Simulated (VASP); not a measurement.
**Bi8Te3Se8 (a cell with a defect): single point with PBE**

The system is Bi8Te3Se8 (a cell with a defect).

```
Bi Se Te
1.0
     8.41396    0.00000    0.00000
    -4.20698    7.28670    0.00000
    -2.10349    1.21445    9.76800
Bi Se Te
8 8 3
Direct
  0.19392 0.28173 0.20841
  0.28200 0.19358 0.79074
  0.19422 0.80548 0.20958
  0.29741 0.70223 0.78562
  0.70251 0.29716 0.21352
  0.80577 0.19391 0.78949
  0.71799 0.80582 0.20833
  0.80614 0.71772 0.79085
  0.10483 0.39513 0.62730
  0.39542 0.10448 0.37183
  0.10385 0.89579 0.62820
  0.39195 0.60779 0.34693
  0.60810 0.39162 0.65221
  0.89607 0.10353 0.37092
  0.60454 0.89479 0.62736
  0.89516 0.60427 0.37178
  0.00000 0.49967 0.99958
  0.50000 0.99972 0.99955
  0.49996 0.49968 0.99956
```

* Program: VASP 6.6.1
* Task: single point
* Functional: PBE
* Potentials or basis: VASP PAW PBE potentials, release 64 (Bi_d, Se, Te)
* Cutoff: 520 eV
* k mesh: 2 × 2 × 2
* Occupations: fermi-dirac, width 0.05 eV
* Spin: no spin polarisation

```
Pressure               : 1.7 GPa
Largest force          : 0.015 eV/Å
Band gap on the k mesh : none (metal or under the smearing width)
```

Forces on the atoms (eV/Å):
```
Bi  -0.003 -0.002 -0.011
Bi   0.000 -0.009  0.012
Bi   0.003  0.003 -0.009
Bi  -0.009  0.003  0.003
Bi  -0.005  0.000 -0.003
Bi   0.003 -0.002  0.008
Bi   0.004  0.007 -0.010
Bi   0.006 -0.002  0.002
Se  -0.001 -0.002 -0.004
Se  -0.006  0.002  0.007
Se   0.007 -0.003 -0.011
Se   0.005 -0.003  0.002
Se  -0.001  0.001 -0.002
Se  -0.003  0.002  0.008
Se   0.001  0.000 -0.004
Se  -0.001  0.005  0.010
Te   0.000  0.000  0.001
Te   0.001  0.000  0.000
Te   0.000  0.000  0.000
```

Stress tensor (GPa, compression positive):
```
 1.56 -0.06  0.05
-0.06  1.49 -0.02
 0.05 -0.02  2.04
```

Levels at points of the mesh, in eV from the Fermi level:
| k point | band 89 | band 90 | band 91 | band 92 | band 93 | band 94 | band 95 | band 96 | band 97 | band 98 |
| --- | --- | --- | --- | --- | --- | --- | --- | --- | --- | --- |
| (0.00, 0.00, 0.00) | -1.19 | -1.13 | -0.99 | -0.90 | -0.51 | 0.02 | 0.40 | 0.60 | 0.88 | 1.01 |
| (0.50, 0.00, 0.00) | -1.22 | -1.14 | -0.99 | -0.90 | -0.12 | 0.37 | 0.88 | 1.03 | 1.19 | 1.29 |
| (0.00, 0.50, 0.00) | -1.22 | -1.14 | -0.99 | -0.90 | -0.12 | 0.37 | 0.88 | 1.03 | 1.19 | 1.29 |
| (0.50, 0.50, 0.00) | -1.33 | -1.27 | -1.22 | -0.84 | 0.06 | 0.09 | 0.98 | 1.02 | 1.16 | 1.34 |
| (0.00, 0.00, 0.50) | -1.30 | -1.20 | -1.13 | -1.06 | -0.37 | -0.04 | 0.53 | 0.91 | 1.04 | 1.21 |
| (0.50, 0.00, 0.50) | -1.21 | -1.16 | -1.14 | -0.94 | -0.09 | 0.21 | 0.87 | 0.93 | 1.13 | 1.35 |
| (0.00, 0.50, 0.50) | -1.21 | -1.16 | -1.14 | -0.94 | -0.09 | 0.21 | 0.87 | 0.93 | 1.13 | 1.35 |
| (0.50, 0.50, 0.50) | -1.09 | -1.05 | -0.91 | -0.69 | -0.37 | 0.55 | 0.76 | 1.00 | 1.19 | 1.23 |

Run time: 17 min on 1 thread of Intel(R) Xeon(R) Platinum 8259CL CPU @ 2.50GHz (Skylake/Cascade Lake), with other jobs on the host, peak memory 0.86 GiB.

Caveat: the k mesh is coarse (spacing up to 0.43 Å⁻¹), so the values aren't converged; spin-orbit coupling is left out, which moves the levels of the heavy elements.
